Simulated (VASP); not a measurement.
Runs of VASP 6.6.1 on CeO2. The structure is cubic, space group Fm-3m (No. 225). The conventional cell has a = 5.407 Å, b = 5.407 Å, c = 5.407 Å, α = 90.00°, β = 90.00°, γ = 90.00°. Around Ce (site symmetry m-3m) lie 8 O at 2.34 Å. Around O (site symmetry -43m) lie 4 Ce at 2.34 Å. 

| task | level | potentials or basis | cell | k mesh | cutoff (eV) | smearing | ladder | gap on the mesh (eV) | pressure (GPa) | moment (μB) |
| --- | --- | --- | --- | --- | --- | --- | --- | --- | --- | --- |
| band structure | PBEsol | VASP PAW PBE potentials, release 64 (Ce, O) | as given | 10 × 10 × 10 | 520 | gaussian 0.02 eV | gaps | 1.98 | -1.0 | 0.00 |
| single point | PBE | VASP PAW PBE potentials, release 64 (Ce, O) | as given | 9 × 9 × 9 | 520 | fermi-dirac 0.05 eV | - | (a) | 5.8 | 0.00 |
| band structure | PBE | VASP PAW PBE potentials, release 64 (Ce, O) | as given | 10 × 10 × 10 | 520 | gaussian 0.02 eV | gaps | 1.98 | 5.8 | 0.00 |
| relaxation of cell and atoms | LDA | VASP PAW LDA potentials, release 64 (Ce, O) | relaxed | 8 × 8 × 8 | 600 | gaussian 0.02 eV | gaps | 1.95 | 0.0 | 0.00 |

Alike in all rows: spin collinear, ferromagnetic start.

Question: Estimate the missing entries.

Answer: (a) 2.02.

Caveats: the magnetic or orbital state may not be the lowest; spin-orbit coupling is left out, which moves the levels of the heavy elements; without U or exact exchange the f levels are misplaced, which can shift volumes; the PAW data sets were made with another functional, which shifts forces and pressure a little (some runs); an odd mesh through Γ misses points on the zone boundary, where band edges often lie (some runs).

A k mesh can miss the band edges, and the runs leave out spin-orbit coupling on Ce.

Not every run made on this cell is shown here.

Wall-clock times with 3 atoms in the input: PBE single point, 61 s; LDA cell relaxation, 2.5 min; PBE band structure, 3.1 min; PBEsol band structure, 3.4 min. They ran on one MPI rank of AMD EPYC 9R14 (Zen 4) or AMD EPYC 9R45 (Zen 5). Launch command: `mpirun -np 1 vasp_std > vasp.out`. This isn't a like-for-like benchmark. The hosts were shared with other jobs.
